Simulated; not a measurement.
# Ba₂ZnSb₂, a database entry at a rescaled volume

```
CELL_PARAMETERS angstrom
0.00000 0.00000 6.91319
7.01928 -3.57192 3.45660
7.01928 3.57192 -3.45660
ATOMIC_POSITIONS crystal
Ba 0.29777 0.06494 0.66048
Ba 0.70223 0.93506 0.33952
Ba 0.20223 0.66048 0.06494
Ba 0.79777 0.33952 0.93506
Sb 0.29336 0.81765 0.40437
Sb 0.70664 0.18235 0.59563
Sb 0.20664 0.40437 0.81765
Sb 0.79336 0.59563 0.18235
Zn 0.25000 0.50000 0.50000
Zn 0.75000 0.50000 0.50000
```

Level: PBE, no spin polarisation; 420 eV; 5×5×5 Γ-centred mesh; gaussian occupations (width 0.0424 eV); the program, fixed geometry.

**Stress.** The pressure is 1.9 GPa (compression positive), so with the atoms held at these fractions the cell would first expand.
**Formation energy.** -0.89 eV an atom against the elements' usual phases (free molecules for gases, crystals otherwise, with no correction for O₂ or N₂), so it is bound against them; other compounds may still compete. Relaxing would lower it.
**Electronic structure.** The gap is 0.34 eV, indirect (the least direct gap found is 0.49 eV). A semilocal functional usually gives too small a gap.
**Forces.** The largest is on Sb6 (and as large on other atoms): 0.11 eV/Å, components (-0.09, 0.07, 0.00). It makes 141° with the line to a nearest neighbour, Zn9 at 2.76 Å, pointing away from it.

Origin: a database entry at a rescaled volume. Caveats: no spin-orbit coupling, which can shift this gap by tenths of an eV.

Cost: the run behind this (10 atoms in its input) took 4.4 min on one thread (processor not recorded). The program was a development build.
